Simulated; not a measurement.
How much does the functional matter for the cell of In₂HgTe₄?

The starting cell is an entry of the Crystallography Open Database (1955):

```yaml
crystal:
  lattice:
    - [-3.09300, 3.09300, 6.18500]
    - [3.09300, -3.09300, 6.18500]
    - [3.09300, 3.09300, -6.18500]
  atoms:
    - { symbol: In, position: [0.75000, 0.25000, 0.50000] }
    - { symbol: In, position: [0.50000, 0.50000, 0.00000] }
    - { symbol: Hg, position: [0.00000, 0.00000, 0.00000] }
    - { symbol: Te, position: [0.36500, 0.40500, 0.50000] }
    - { symbol: Te, position: [0.59500, 0.09500, 0.96000] }
    - { symbol: Te, position: [0.90500, 0.86500, 0.50000] }
    - { symbol: Te, position: [0.13500, 0.63500, 0.04000] }
```

Atoms and cell were relaxed at zero pressure with plane-wave PAW DFT (one set of PAW datasets, made under PBE, for all functionals; 420 eV, r2SCAN 500 eV; 6×6×6 Γ-centred mesh, fermi-dirac occupations of width 0.020 eV; no spin polarisation, no spin-orbit coupling, no dispersion correction), keeping the symmetry (I-4, No. 82).

Question: What cells and energies do LDA, PBEsol, PBE, r2SCAN give?

Answer: The relaxed conventional cells:

| functional | a (Å) | c (Å) | volume (Å³/atom) | formation energy (eV/atom) |
| --- | --- | --- | --- | --- |
| LDA | 6.149 | 12.262 | 33.12 | -0.251 |
| PBEsol | 6.231 | 12.405 | 34.41 | -0.257 |
| PBE | 6.407 | 12.702 | 37.25 | -0.303 |
| r2SCAN | 6.353 | 12.582 | 36.27 | -0.409 |
| the entry | 6.186 | 12.370 | 33.81 | – |

LDA gives the smallest volume and PBE the largest, 12.5 % more, the usual order, since LDA overbinds and PBE's gradient terms loosen the lattice. Against the entry's volume: LDA -2.0 %, PBEsol +1.8 %, PBE +10.2 %, r2SCAN +7.3 %. No verdict is drawn from this: the entry is old or was flagged in a check, so the entry may be off as well as the functionals. The formation energies span 0.16 eV an atom, lowest under r2SCAN.

Caveats: each relaxation keeps the start's symmetry, so a distorted cell may lie lower; computed cells are at 0 K with fixed nuclei, while the entry holds thermal expansion, often some tenths of a per cent in volume and more in soft crystals; no spin-orbit coupling, which moves formation energies of heavy elements; the relaxed cell lies far from the entry, by an error of the functional or of the entry; formation energies are at zero smearing against the elements' usual phases under the same functional, gases as free molecules, uncorrected.

Timing: 5 timed runs behind this (inputs of 7 atoms) needed 91 s to 3.8 min of wall time each (median 1.9 min), on 2 threads of Intel Xeon Platinum 8488C (Sapphire Rapids). Launch command: `dft run input.yaml --threads 2 --pin off --max-ram 5632MiB --backend cpu --events-out ev --progress --plain --runs-dir out`. The hosts were shared with other jobs. The program was a development build.
